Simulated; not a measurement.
SrNi2As2:

```
Sr As Ni
1.0
    -2.03663    2.03663    5.49560
     2.03663   -2.03663    5.49560
     2.03663    2.03663   -5.49560
Sr As Ni
1 2 2
Direct
  0.00000 0.00000 0.00000
  0.35473 0.35473 0.00000
  0.64527 0.64527 0.00000
  0.25000 0.75000 0.50000
  0.75000 0.25000 0.50000
```

The cell is a database's computed one.

Program: an electronic-structure code. Alike in all runs: task single point; level PBE; potentials or basis built-in PAW; cell as given; k mesh 8 × 8 × 8; cutoff (eV) 420; smearing fermi-dirac 0.05 eV.

**Question.** Order these runs on this cell by their pressure, lowest first.
A. spin collinear, program default start; fixed moment (μB) 0.0
B. spin collinear, ferromagnetic start; fixed moment (μB) 2.5
C. spin collinear, ferromagnetic start; fixed moment (μB) 4.0

**Answer.** A (2.4 GPa), B (4.3 GPa), C (7.5 GPa).

Caveats: the total moment is fixed, so each spin has its own Fermi level; the thresholds are loose for stress.

Run times: 3 timed runs behind this (PBE single point; inputs of 5 atoms) took 25 to 55 s of wall time each, on 2 threads of Arm Neoverse N1. The hosts were shared, and the program was a development build.
